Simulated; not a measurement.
A run of the program is set up as follows.

The input input.yaml:

```yaml
crystal:
  lattice:
    - [3.63966418, 0.0, 0.0]
    - [-1.81983209, 3.1520416411, 0.0]
    - [0.0, 0.0, 6.05556247]
  atoms:
    - { symbol: Hf, position: [0.0, 0.0, 0.0] }
    - { symbol: S, position: [0.3333333333, 0.6666666667, 0.23604795] }
    - { symbol: S, position: [0.6666666667, 0.3333333333, 0.76395205] }
hamiltonian:
  xc: lda
  pseudopotentials: { kind: paw }
kpoints:
  mp_grid: { grid: [8, 8, 5] }
  band_path:
    path:
      - [[0.0, 0.0, 0.0], [0.5, 0.0, 0.0], [0.3333333333, 0.3333333333, 0.0], [0.0, 0.0, 0.0], [0.0, 0.0, 0.5], [0.5, 0.0, 0.5], [0.3333333333, 0.3333333333, 0.5], [0.0, 0.0, 0.5]]
      - [[0.5, 0.0, 0.5], [0.5, 0.0, 0.0]]
      - [[0.3333333333, 0.3333333333, 0.0], [0.3333333333, 0.3333333333, 0.5]]
    npoints: 14
scf:
  occupations: { method: fermi_dirac, width: 0.05 }
  n_extra_bands: 7
output:
  forces: true
  stress: true
  eigenvalues: true
  fatbands: true
```

Potentials or basis: built-in PAW.

Run with:

```bash
$ dft run input.yaml --threads 2 --pin off --max-ram 5632MiB --backend cpu --events-out ev --progress --plain --runs-dir out
```

Task: Estimate the band gap along the path.

Result: 1.02 eV, indirect (least direct gap 1.82 eV).

Task: Predict the pressure.

Result: -3.9 GPa.

Task: Predict the largest force.

Result: 0.212 eV/Å.

Stress tensor (GPa, compression positive):
```
-4.50  0.00  0.00
 0.00 -4.50  0.00
 0.00  0.00 -2.77
```

Caveat: spin-orbit coupling is left out, which moves the levels of the heavy elements; the PAW data sets come from PBE, with cores solved anew for the run's functional, which leaves a small shift of forces and pressure.

**Measured values to compare with.**

From “Stress-Tuned Optical Transitions in Layered 1T-MX2 (M= Hf, Zr, Sn; X= S, Se) Crystals”, 2022, arxiv:2210.12074, for a bulk crystal of HfS2: band gap 1.96 eV (indirect).

A measured gap of HfS2 is 1.96 eV (indirect; quoted in “Stress-Tuned Optical Transitions in Layered 1T-MX2 (M= Hf, Zr, Sn; X= S, Se) Crystals”, 2022, arxiv:2210.12074); the calculated 1.02 eV misses it by -0.94 eV. Spin-orbit coupling on Hf is left out. The value is that of LDA, without temperature or zero-point motion. Semilocal functionals fall short of measured gaps as a rule. The cell is a database's relaxed one, not the measured one, which moves gaps too.
